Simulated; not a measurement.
Structure: a 4-atom cell of AgI (P4/nmm) from a materials database, at its r2SCAN+rVV10 minimum. Space group P4/nmm (No. 129), tetragonal; a = 4.395 Å, c = 6.431 Å in the conventional setting, 31.06 Å³ an atom. Around Ag lie 4 I at 2.89 Å; around I lie 4 Ag at 2.89 Å.

```
CELL_PARAMETERS angstrom
4.39533 0.00000 0.00000
0.00000 4.39533 0.00000
0.00000 0.00000 6.43139
ATOMIC_POSITIONS crystal
Ag 0.00000 0.00000 0.00000
Ag 0.50000 0.50000 0.00000
I 0.00000 0.50000 0.70862
I 0.50000 0.00000 0.29138
```

4 runs of the program on this cell differ in the functional (and in the settings that go with it). Levels are in eV from each run's valence top; v1 is the last filled band, c1 the first empty one.

Run A, mean stress +1.4 GPa (compression positive):
```
point     v4     v3     v2     v1    c1    c2
    Γ  -1.96  -0.78   0.00   0.00  3.05  5.82
    X  -1.78  -1.78  -0.72  -0.72  5.53  5.53
    M  -2.13  -2.13  -2.05  -2.05  4.81  4.81
    Z  -1.43  -1.43  -0.69  -0.69  4.89  5.74
    R  -0.76  -0.76  -0.66  -0.66  4.20  4.20
    A  -2.39  -2.39  -1.92  -1.92  6.42  6.42
```

Run B, mean stress +1.5 GPa (compression positive):
```
point     v4     v3     v2     v1    c1    c2
    Γ  -1.92  -0.78   0.00   0.00  2.38  5.13
    X  -1.75  -1.75  -0.70  -0.70  4.81  4.81
    M  -2.09  -2.09  -2.02  -2.02  4.13  4.13
    Z  -1.41  -1.41  -0.67  -0.67  4.17  5.06
    R  -0.76  -0.76  -0.65  -0.65  3.51  3.51
    A  -2.34  -2.34  -1.88  -1.88  5.71  5.71
```

Run C, mean stress +1.5 GPa (compression positive):
```
point     v4     v3     v2     v1    c1    c2
    Γ  -1.90  -0.80   0.00   0.00  2.54  5.29
    X  -1.71  -1.71  -0.70  -0.70  4.97  4.97
    M  -2.08  -2.08  -2.01  -2.01  4.35  4.35
    Z  -1.40  -1.40  -0.67  -0.67  4.34  5.24
    R  -0.75  -0.75  -0.64  -0.64  3.67  3.67
    A  -2.35  -2.35  -1.81  -1.81  5.91  5.91
```

Run D, mean stress -3.1 GPa (compression positive):
```
point     v4     v3     v2     v1    c1    c2
    Γ  -1.78  -0.86   0.00   0.00  1.10  3.83
    X  -1.56  -1.56  -0.65  -0.65  3.48  3.48
    M  -1.94  -1.94  -1.85  -1.85  3.03  3.03
    Z  -1.33  -1.33  -0.62  -0.62  2.88  3.81
    R  -0.71  -0.71  -0.59  -0.59  2.23  2.23
    A  -2.28  -2.28  -1.54  -1.54  4.38  4.38
```

**Question.** Match the runs to LDA, HSE06, DDH-PBE0, PBE0.

**Answer.** A is PBE0, B is HSE06, C is DDH-PBE0, D is LDA. In order of the gap: LDA 1.10, HSE06 2.38, DDH-PBE0 2.54, PBE0 3.05 eV.

No spin polarisation and no zero-point or thermal motion.

Spin-orbit coupling is left out, which matters wherever the heavy atoms make up the band edges.

The program warns that its thresholds are loose for a hybrid's stress.

The meshes of the hybrids are coarse, so their gaps aren't converged to the digits shown.

Run times: 8 timed runs behind this (inputs of 4 atoms) took 6.4 s to 3.9 min of wall time each (median 2.2 min), on 2 threads of AMD EPYC 7R43 (Zen 3) or Arm Neoverse V1. For example: LDA single point, 6.4 s; PBE band structure, 11 s; r2SCAN+rVV10 relaxation, 1.7 min; PBE0 single point, 3.2 min; HSE06 single point, 3.5 min. Launch command: `dft run input.yaml --threads 2 --pin off --max-ram 2211MiB --backend cpu --events-out ev --progress --plain --runs-dir out`. The times give a sense of scale, and aren't a controlled comparison. The hosts were shared with other jobs. The program was a development build.
